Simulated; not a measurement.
# HgO: do energies and stresses tell the same story?

Level of theory: DFT PBE+D3(BJ), scalar-relativistic, plane waves, PAW.

Plane waves to 420 eV, a k mesh through Γ of 14×14×14 on the computed 2-atom cell and Gaussian smearing (0.10 eV); no spin polarisation.

Relaxed cell: Fm-3m, a = 4.880 Å, b = 4.880 Å, c = 4.880 Å, α = 90.00°, β = 90.00°, γ = 90.00°, 2 atoms in the primitive cell. This rock-salt form isn't the usual stable structure of the compound.

Energies at zero smearing and pressures from the stress tensor, at volumes with shape and atoms relaxed:
```json
{"V (Å³/atom)": "12.781", "E − E(first) (meV/atom)": "0.00", "P (GPa)": "21.52"}
{"V (Å³/atom)": "13.217", "E − E(first) (meV/atom)": "-48.79", "P (GPa)": "14.59"}
{"V (Å³/atom)": "13.653", "E − E(first) (meV/atom)": "-80.34", "P (GPa)": "8.81"}
{"V (Å³/atom)": "14.088", "E − E(first) (meV/atom)": "-97.53", "P (GPa)": "4.00"}
{"V (Å³/atom)": "14.524", "E − E(first) (meV/atom)": "-102.80", "P (GPa)": "0.00"}
{"V (Å³/atom)": "14.960", "E − E(first) (meV/atom)": "-98.11", "P (GPa)": "-3.34"}
{"V (Å³/atom)": "15.396", "E − E(first) (meV/atom)": "-85.13", "P (GPa)": "-6.11"}
{"V (Å³/atom)": "15.977", "E − E(first) (meV/atom)": "-57.33", "P (GPa)": "-9.07"}
```

Question: Check P = −dE/dV between neighbouring volumes, and get the bulk modulus from the pressures alone.

Answer: With 1 eV/Å³ = 160.2 GPa:
| middle V (Å³/atom) | −ΔE/ΔV (GPa) | mean P (GPa) |
| --- | --- | --- |
| 12.999 | 17.941 | 18.053 |
| 13.435 | 11.599 | 11.701 |
| 13.871 | 6.322 | 6.409 |
| 14.306 | 1.938 | 2.001 |
| 14.742 | -1.726 | -1.670 |
| 15.178 | -4.773 | -4.722 |
| 15.686 | -7.666 | -7.587 |

The two differ by 0.11 GPa at most. The mean of two end pressures misses the average over a step by about ΔV² P″/12, up to 0.10 GPa here; with that taken off 0.02 GPa remains. Around V = 14.524 Å³/atom, the two neighbours give B = −V ΔP/ΔV = 14.524 × 7.34 / 0.871 = 122.4 GPa, against B0 = 121.6 GPa from the Birch–Murnaghan fit of the energies.

Spin–orbit coupling is left out, which can shift energies with elements as heavy as these.

Cost: 9 runs of about 0.63 core-minutes in all, on Intel Xeon 6975P-C (Granite Rapids) (shared hosts).